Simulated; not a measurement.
# Cu2O (Cuprite): relaxation of cell and atoms with PBE+D3(BJ)

Cu2O (Cuprite):

```
Cu O
1.0
     4.26000    0.00000    0.00000
     0.00000    4.26000    0.00000
     0.00000    0.00000    4.26000
Cu O
4 2
Direct
  0.75000 0.25000 0.75000
  0.75000 0.75000 0.25000
  0.25000 0.75000 0.75000
  0.25000 0.25000 0.25000
  0.50000 0.50000 0.50000
  0.00000 0.00000 0.00000
```

```json
{"Program": "unnamed code", "Task": "relaxation of cell and atoms", "Functional": "PBE", "Dispersion": "D3(BJ)", "Potentials or basis": "built-in PAW", "Cutoff": "420 eV (not typed: the program's choice for these potentials)", "k mesh": "6 × 6 × 6", "Occupations": "fermi-dirac, width 0.05 eV", "Spin": "no spin polarisation"}
```

* Relaxed volume: 12.81 Å³/atom
* Relaxed cell: a = 4.252 Å, b = 4.252 Å, c = 4.252 Å, α = 90.00°, β = 90.00°, γ = 90.00°
* Space group after relaxing (to 0.05 Å): Pn-3m (No. 224)
* Energy gained by relaxing: 0.2 meV/atom
* Ionic steps: 4
* Pressure after relaxing: 0.0 GPa
* Band gap on the k mesh: 0.55 eV

Step by step:
```
step  energy change (eV)  largest force (eV/Å)  volume (Å³)
   1              0.0000                0.0000        77.31
   2             -0.0012                0.0000        77.10
   3             -0.0021                0.0000        76.86
   4             -0.0013                0.0000        76.86
```

Final structure:
```yaml
crystal:
  lattice:
    - [4.25180, 0.00000, 0.00000]
    - [0.00000, 4.25180, 0.00000]
    - [0.00000, 0.00000, 4.25180]
  atoms:
    - { symbol: Cu, position: [0.75000, 0.25000, 0.75000] }
    - { symbol: Cu, position: [0.75000, 0.75000, 0.25000] }
    - { symbol: Cu, position: [0.25000, 0.75000, 0.75000] }
    - { symbol: Cu, position: [0.25000, 0.25000, 0.25000] }
    - { symbol: O, position: [0.50000, 0.50000, 0.50000] }
    - { symbol: O, position: [0.00000, 0.00000, 0.00000] }
```

Run time: 7.9 s on 2 threads of Intel(R) Xeon(R) CPU @ 2.60GHz (Ice Lake), with other jobs on the host, peak memory 0.46 GiB.

Caveat: the plane-wave basis is chosen anew once the cell has moved, so the energies of steps on either side of that aren't comparable; the pressure holds a Pulay correction of +0.4 GPa for the finite cutoff. A k mesh can miss the band edges.
